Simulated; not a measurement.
PbClF (Matlockite):

```
Pb Cl F
1.0
     4.10600    0.00000    0.00000
     0.00000    4.10600    0.00000
     0.00000    0.00000    7.23000
Pb Cl F
2 2 2
Direct
  0.50000 0.00000 0.80000
  0.00000 0.50000 0.20000
  0.50000 0.00000 0.35000
  0.00000 0.50000 0.65000
  0.50000 0.50000 0.00000
  0.00000 0.00000 0.00000
```

* Program: an electronic-structure code
* Task: relaxation of cell and atoms
* Functional: LDA
* Potentials or basis: built-in PAW
* Cutoff: 420 eV (not typed: the program's choice for these potentials)
* k mesh: 7 × 7 × 4
* Occupations: fermi-dirac, width 0.05 eV
* Spin: no spin polarisation

At the start: volume 20.32 Å³/atom.

Task: Where does the relaxation end?

Result: It ends after 9 steps and the volume is 18.99 Å³/atom (-6.5 %); space group P4/nmm (No. 129, to 0.05 Å).

Step by step:
| step | energy change (eV) | largest force (eV/Å) | volume (Å³) |
| --- | --- | --- | --- |
| 1 | 0.0000 | 0.1902 | 121.89 |
| 2 | -0.0870 | 0.1715 | 110.69 |
| 3 | -0.1126 | 0.0563 | 114.72 |
| 4 | -0.1141 | 0.0110 | 114.36 |
| 5 | -0.1146 | 0.0152 | 114.17 |
| 6 | -0.1146 | 0.0084 | 114.20 |
| 7 | -0.1048 | 0.0081 | 114.20 |
| 8 | -0.1054 | 0.0002 | 113.96 |
| 9 | -0.1050 | 0.0002 | 113.96 |

Final structure:
```
Pb Cl F
1.0
     4.01515    0.00000    0.00000
     0.00000    4.01515    0.00000
     0.00000    0.00000    7.06865
Pb Cl F
2 2 2
Direct
  0.50000 0.00000 0.79196
  0.00000 0.50000 0.20804
  0.50000 0.00000 0.35321
  0.00000 0.50000 0.64679
  0.50000 0.50000 0.00000
  0.00000 0.00000 0.00000
```

Caveat: the plane-wave basis is chosen anew once the cell has moved, so the energies of steps on either side of that aren't comparable; the pressure holds a Pulay correction of +0.3 GPa for the finite cutoff; the PAW data sets come from PBE, with cores solved anew for the run's functional, which leaves a small shift of forces and pressure.

Timing: the LDA cell relaxation behind this (6 atoms in its input) took 1.8 min of wall time on 2 threads of Intel Xeon at 2.5 GHz (Skylake/Cascade Lake), with a peak memory of 0.47 GiB. The command was `dft run input.yaml --threads 2 --pin off --max-ram 5632MiB --backend cpu --events-out ev --progress --plain --runs-dir out`. The host was shared, and the program was a development build.
